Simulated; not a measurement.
Crystal: HgPt.

```
Hg Pt
1.0
     2.97100    0.00000    0.00000
     0.00000    2.97100    0.00000
     0.00000    0.00000    3.82500
Hg Pt
1 1
Direct
  0.00000 0.00000 0.00000
  0.50000 0.50000 0.50000
```

| Property | Result |
| --- | --- |
| Program | unnamed code |
| Task | single point |
| Functional | PBE |
| Potentials or basis | all-electron LAPW, scalar-relativistic |
| Cutoff | 257 eV (chosen from the basis error) |
| Basis error allowed | 0.001 eV/atom |
| k mesh | 9 × 9 × 7 |
| Occupations | fermi-dirac, width 0.05 eV |
| Spin | no spin polarisation |

On this cell: pressure 12.0 GPa; largest force under 0.003 eV/Å; band gap on the k mesh none (metal or under the smearing width).

The same run follows on a disturbed copy (atoms moved at random, drawn with an rms of 0.05 Å):

```
Hg Pt
1.0
     2.97100    0.00000    0.00000
     0.00000    2.97100    0.00000
     0.00000    0.00000    3.82500
Hg Pt
1 1
Cartesian
  0.0389 -0.0282 0.0017
  1.4998 1.4568 1.9985
```

Task: What changes?

Result: The energy (extrapolated to zero smearing) moves by +18.4 meV/atom; pressure 12.8 GPa; largest force 0.852 eV/Å; band gap on the k mesh none (metal or under the smearing width).

Forces in eV/Å, atoms in the order of the input:
```
Hg  -0.122 -0.002  0.843
Pt   0.122  0.002 -0.843
```

Stress tensor (GPa, compression positive):
```
12.78  0.00 -0.29
 0.00 12.82 -0.01
-0.29 -0.01 12.85
```

Time and hardware: of two timed runs behind this (PBE single point; inputs of 2 atoms), the shorter took 27 s of wall time and the longer 4.4 min, on one thread of Arm Neoverse V2. Launch command: `dft run input.yaml --threads 1 --pin off --max-ram 3072MiB --backend cpu --events-out ev --progress --plain --runs-dir out`. The hosts were shared with other jobs. The program was a development build.
